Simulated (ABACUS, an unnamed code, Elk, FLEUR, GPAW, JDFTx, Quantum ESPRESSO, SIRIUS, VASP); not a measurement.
# Au: programs and potentials compared

```
Au
1.0
     0.00000    2.03500    2.03500
     2.03500    0.00000    2.03500
     2.03500    2.03500    0.00000
Au
1
Direct
  0.00000 0.00000 0.00000
```

Alike in all runs: task equation of state; functional PBEsol; k mesh 11 × 11 × 11; occupations fermi-dirac, width 0.05 eV; no spin polarisation; no spin-orbit coupling.

| program and potentials | plane-wave cutoff (eV) | notes | equilibrium volume (Å³/atom) | bulk modulus (GPa) |
| --- | --- | --- | --- | --- |
| FLEUR, all-electron, FLAPW | - | - | 17.02 | 175.7 |
| unnamed code, all-electron LAPW, scalar-relativistic | - | - | 17.01 | 175.4 |
| SIRIUS, PseudoDojo 0.4.1 PBEsol standard (scalar relativistic) | 1054 | - | 16.97 | 176.4 |
| ABACUS, PseudoDojo NC SR 0.4.1 PBEsol standard, plane waves | 1034 | - | 16.97 | 176.4 |
| Elk, all-electron APW+lo, large basis | - | - | 17.01 | 175.7 |
| VASP, PBE PAW files Au, 520 eV | 520 | potentials made for PBE | 17.00 | 175.6 |
| GPAW, PAW data sets generated for this functional | 600 | - | 17.29 | 173.3 |
| Quantum ESPRESSO, GBRV 1.5 PBEsol | 612 | - | 16.97 | 176.9 |
| JDFTx, PseudoDojo-SR-PBEsol-0.4.1-standard with smoothed tails | 1034 | - | 16.97 | 176.4 |

The equilibrium volume spans 16.97 (JDFTx, PseudoDojo-SR-PBEsol-0.4.1-standard with smoothed tails) to 17.29 Å³/atom (GPAW, PAW data sets generated for this functional), with all-electron results at 17.01 to 17.02. The bulk modulus spans 173.3 (GPAW, PAW data sets generated for this functional) to 176.9 GPa (Quantum ESPRESSO, GBRV 1.5 PBEsol), with all-electron results at 175.4 to 175.7. For a metal such a mesh isn't converged, which the comparison doesn't need.

The functional is the same throughout but for its coding, so the spread measures potentials, basis and numerics; runs on potential files found faulty are left out.

Wall times, where recorded: PBEsol equation of state in the unnamed code, 1.7 min on one thread. The hosts were shared with other jobs. The unnamed code was a development build. Quantum ESPRESSO was version 7.5.
